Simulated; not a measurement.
# Which way does AlAs + GaP ⇌ AlP + GaAs run?

Plane-wave DFT with scalar-relativistic PAW potentials, cutoff 420 eV, Γ-centred meshes chosen by cell and gap, Gaussian smearing with energies taken to zero width. Every cell was relaxed (cell and atoms) in a run of its own, within the symmetry of its start. Functional: LDA.

Total energies hold large constants for each element; a whole number of eV per atom of each element is taken off below, which cancels in a balanced reaction.

```tsv
compound	lowest structure computed	structures tried	V (Å³/atom)	gap on mesh (eV)	E (eV per formula unit, common shift removed)
AlAs	F-43m	3	22.30	1.32	-0.4900
GaP	F-43m	2	19.59	1.43	-0.7655
AlP	F-43m	2	20.06	1.42	-1.0413
GaAs	F-43m	2	21.99	0.49	-0.2976
```

Question: Work out the reaction energy at 0 K.

Answer: ΔE = E(AlP) + E(GaAs) − E(AlAs) − E(GaP) = -0.083 eV, or -8.0 kJ per mole of reaction (-20.8 meV/atom). The right side is lower: Al takes P and Ga takes As. All four are computed as solids; where they are solids at ordinary conditions entropy changes little. A lower structure that wasn't tried would shift the value, and mixed crystals may lie lower than either side.

Run times: 4 timed runs behind this (LDA cell relaxation; inputs of 2 atoms) took 2.4 to 10 s of wall time each, on 1 to 4 threads of various Arm Neoverse and Intel Xeon processors. The hosts were shared, and the program was a development build.
